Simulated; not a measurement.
# Point defect: Ti on a B site in BN

Method: DFT PBE, scalar-relativistic, plane waves, PAW. Settings: 420 eV cutoff, 2×2×2 k-mesh, Gaussian smearing of 0.01 eV, collinear spin.

Host crystal, relaxed:

```xyz
4
Lattice="2.5122 0.0000 0.0000 -1.2561 2.1756 0.0000 0.0000 0.0000 8.3432" Properties=species:S:1:pos:R:3 pbc="T T T"
B     0.0000    1.4504    2.0858
B     1.2561    0.7252    6.2574
N     0.0000    1.4504    6.2574
N     1.2561    0.7252    2.0858
```

Supercell of 36 atoms, rows in host cell vectors: 0 -3 0; -3 0 0; 0 0 -1. Atoms relax at the host's cell from a start displaced at random by 0.05 Å near the defect, so other minima may exist. The cell is small, so energies carry finite-size errors of tenths of an eV. The host's Kohn–Sham gap is 4.40 eV. Atoms are taken from and returned to the elements' standard states. Charged cells are corrected for image charges with the computed static dielectric tensor (mean 4.4) and aligned with the host's potential at far atoms (alignment terms reach 0.71 eV; the program doubts the alignment in some charges, where it is up to 0.71 eV). No band-filling term is added, and the Fermi level counts from the host's valence band top.

Starting moments were lost in some runs.

Defect: Ti on a B site set at (0.333, 0.667, 0.250) of the host cell. In charges +1, 0, -1 some atom moved by up to 1.7 Å, so the relaxed defect can differ in kind from the start. Before relaxation its nearest neighbours are 3 N at 1.45 Å.

```json
{"charge": "+1", "E_f at the valence band top (eV)": "0.79", "over the neutral state (eV)": "-2.85", "moment (μB)": "0.00", "largest move (Å)": "1.45", "atoms near the site": "3 N at 1.84 Å, 1 N at 2.35 Å"}
{"charge": "0", "E_f at the valence band top (eV)": "3.64", "over the neutral state (eV)": "0.00", "moment (μB)": "1.00", "largest move (Å)": "1.60", "atoms near the site": "2 N at 1.88 Å, 1 N at 1.92 Å, 1 N at 2.35 Å"}
{"charge": "-1", "E_f at the valence band top (eV)": "7.23", "over the neutral state (eV)": "3.59", "moment (μB)": "2.00", "largest move (Å)": "1.74", "atoms near the site": "3 N at 1.95 Å, 1 N at 2.30 Å, 1 B at 2.67 Å, 1 B at 2.68 Å, 1 B at 2.69 Å"}
```

Among the charges computed the stable one is +1 at the valence band top, changing to 0 at 2.85 eV, changing to -1 at 3.59 eV.

Run times: 7 of the runs behind this (inputs of 2 to 36 atoms) took 0.82 s to 7.7 min of wall time each (median 5.6 s), on 1 to 8 threads of AMD EPYC 7R43 (Zen 3) or Arm Neoverse V2 (where recorded). For example: PBE single point, 3 s on 4 threads; PBE relaxation (3 runs), 2 to 7.7 min each on 4 threads. Launch command of the longest: `dft run input.yaml --threads 4 --pin off --max-ram 10240MiB --backend cpu --events-out ev --progress --plain --runs-dir out`. This isn't a like-for-like benchmark. Some machines were shared, so the times are rough. The program was a development build.
